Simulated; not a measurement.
## ScTe: all-electron results

```yaml
crystal:
  lattice:
    - [4.12200, 0.00000, 0.00000]
    - [-2.06100, 3.56976, 0.00000]
    - [0.00000, 0.00000, 6.73500]
  atoms:
    - { symbol: Sc, position: [0.00000, 0.00000, 0.00000] }
    - { symbol: Sc, position: [0.00000, 0.00000, 0.50000] }
    - { symbol: Te, position: [0.33333, 0.66667, 0.25000] }
    - { symbol: Te, position: [0.66667, 0.33333, 0.75000] }
```

Atom numbers follow the list: Sc1, Sc2, Te3, Te4.

The cell is COD entry 9008917, as deposited and not checked against the literature; nothing was relaxed. It is an old determination, and later ones may differ.

No spin–orbit coupling, which matters for the heavy atoms here.

All numbers are computed: DFT, PBE, all-electron LAPW, scalar-relativistic; DFT, PBE, PAW with the program's default frozen-core files, scalar-relativistic.

For LAPW: a Γ-centred 10×10×6 k mesh, Fermi–Dirac smearing of 0.03 eV, basis error target 0.5 meV/atom, no spin polarisation. PAW takes a cutoff of 420 eV at this cell. The runs share mesh, smearing and spin set-up. Values come from LAPW unless marked.

```json
{
 "Pressure at this cell": "2.96 GPa",
 "Band gap": "none: bands cross the Fermi level, a metal",
 "Stress xx, yy, zz (compression positive)": "2.57, 2.57, 3.75 GPa",
 "Density of states at the Fermi level (0.2 eV bin)": "2.80 states/eV per cell",
 "Löwdin charges (with 0.25 e of the cell spilling out of the atomic basis, so their sizes and signs hang on that basis)": "Sc1 0.44, Te3 -0.31 e",
 "Bader charges (from the PAW run)": "Sc1 +1.37, Te3 -1.37 e",
 "Volume per atom": "24.78 Å³"
}
```

Time and hardware: of two timed runs behind this (inputs of 4 atoms), the shorter took 52 s of wall time and the longer 2.5 min, on one thread (processor not recorded). Launch command: `dft run input.yaml --threads 1 --pin off --max-ram 3072MiB --backend cpu --events-out ev --progress --plain --runs-dir out`. The program was a development build.
